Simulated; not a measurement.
Structure relaxation of In₃GaN₄

Computed with DFT PBEsol, scalar-relativistic, plane waves, PAW. Cutoff 420 eV, Γ-centred k mesh, Gaussian smearing, no spin polarisation in the final step.

The start is a database structure of In₃GaN₄, space group P3m1 (No. 156).

```yaml
crystal:
  lattice:
    - [3.49288, 0.00000, 0.00000]
    - [-1.74644, 3.02492, 0.00000]
    - [0.00000, 0.00000, 11.35486]
  atoms:
    - { symbol: In, position: [0.00000, 0.00000, 0.74955] }
    - { symbol: In, position: [0.33333, 0.66667, 0.00844] }
    - { symbol: In, position: [0.33333, 0.66667, 0.49052] }
    - { symbol: Ga, position: [0.00000, 0.00000, 0.24674] }
    - { symbol: N, position: [0.00000, 0.00000, 0.07472] }
    - { symbol: N, position: [0.00000, 0.00000, 0.55810] }
    - { symbol: N, position: [0.33333, 0.66667, 0.29641] }
    - { symbol: N, position: [0.33333, 0.66667, 0.81631] }
```

Steps on the 6×6×2 mesh (8 atoms). 3 of 5 steps are shown, and the free energy counts from the last. Trial steps that were taken back and renewals of the plane-wave basis can be among the rows.

```tsv
step	ΔF (meV/atom)	V (Å³/atom)	P (GPa)	largest force component (eV/Å)
1	8.6	15.00	-4.87	0.053
2	-1.0	14.46	0.06	0.166
5	0.0	14.46	-0.11	0.009
```

A final relaxation ran on a 12×12×4 mesh. The relaxed crystal, P3m1 (No. 156):

```
In Ga N
1.0
     3.44675    0.00000    0.00000
    -1.72337    2.98497    0.00000
     0.00000    0.00000   11.23465
In Ga N
3 1 4
Direct
  0.00000 0.00000 0.74934
  0.33333 0.66667 0.00866
  0.33333 0.66667 0.48983
  0.00000 0.00000 0.24688
  0.00000 0.00000 0.07509
  0.00000 0.00000 0.55781
  0.33333 0.66667 0.29609
  0.33333 0.66667 0.81710
```

- Volume per atom: 14.45 Å³
- Density: 6.76 g/cm³
- Energy over the elements: -0.09 eV/atom
- Gap on the 12×12×4 mesh: 0 eV (a metal)

The zero of energy is the elements' standard structures at the same level (N₂ as a molecule); no fitted shifts are applied.

The final run used a 12×12×4 mesh on its 8-atom cell and 0.10 eV smearing. The k mesh leaves about 4 meV/atom of noise in metals.

Symmetry constrained the relaxation, so the result can be a saddle point.

The bands only touch here, so at this level the crystal is a zero-gap semiconductor or semimetal, not an ordinary metal; spin–orbit coupling, left out, can open or move such a gap.

Cost: 3 runs of about 2.7 core-minutes in all, on Intel Xeon Platinum 8259CL (Skylake/Cascade Lake) (shared hosts).